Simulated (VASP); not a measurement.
# LaHg3 under changes of volume

One of the cells (30.818 Å³/atom); the others are scaled copies at fixed shape and fractional positions:

```
Hg La
1.0
     4.06717    0.00000    0.00000
    -2.03359    3.52227    0.00000
     0.00000    0.00000    8.60495
Hg La
3 1
Direct
  0.33333 0.66667 0.23327
  0.33333 0.66667 0.76674
  0.00000 0.00000 0.00000
  0.00000 0.00000 0.50000
```

The cell comes from a database or a generator and needn't be the stable form of this composition.

```yaml
Program: VASP 6.6.1
Functional: PBE
Potentials_or_basis: VASP PAW PBE potentials, release 64 (Hg, La)
Cutoff: 520 eV
k_mesh: 8 × 8 × 3
Occupations: fermi-dirac, width 0.05 eV
Spin: no spin polarisation
```

```tsv
volume (Å³/atom)	energy over the lowest point (meV/atom)	pressure (GPa)	largest force (eV/Å)
28.401	12.37	2.6	0.079
29.005	4.36	1.6	0.044
29.609	0.00	0.7	0.010
30.818	0.51	-0.8	0.055
31.422	4.64	-1.4	0.085
32.027	?	?	?
```

What does the run at 32.027 Å³/atom give?

Energy over the lowest point 10.94 meV/atom; pressure -2.0 GPa; largest force 0.113 eV/Å.

Worked out: A Birch-Murnaghan fit of order 3 (a polynomial in V^(-2/3)) to the other rows has its minimum at 30.15 Å³/atom with B0 = V·E''(V) = 38 GPa and B' = 5.5 at fixed shape and positions, which overstates the stiffness. It gives 10.94 meV/atom at 32.027 Å³/atom, against the run's 10.94, and -dE/dV = -1.9 GPa, against -2.0.

Energies are extrapolated to zero smearing.

Cost: 6 timed runs behind this (PBE equation of state; inputs of 4 atoms) took 79 to 89 s of wall time each (median 84 s), on one MPI rank of Intel Xeon Platinum 8375C (Ice Lake). Launch command: `mpirun -np 1 vasp_std > vasp.out`. The hosts were shared with other jobs.
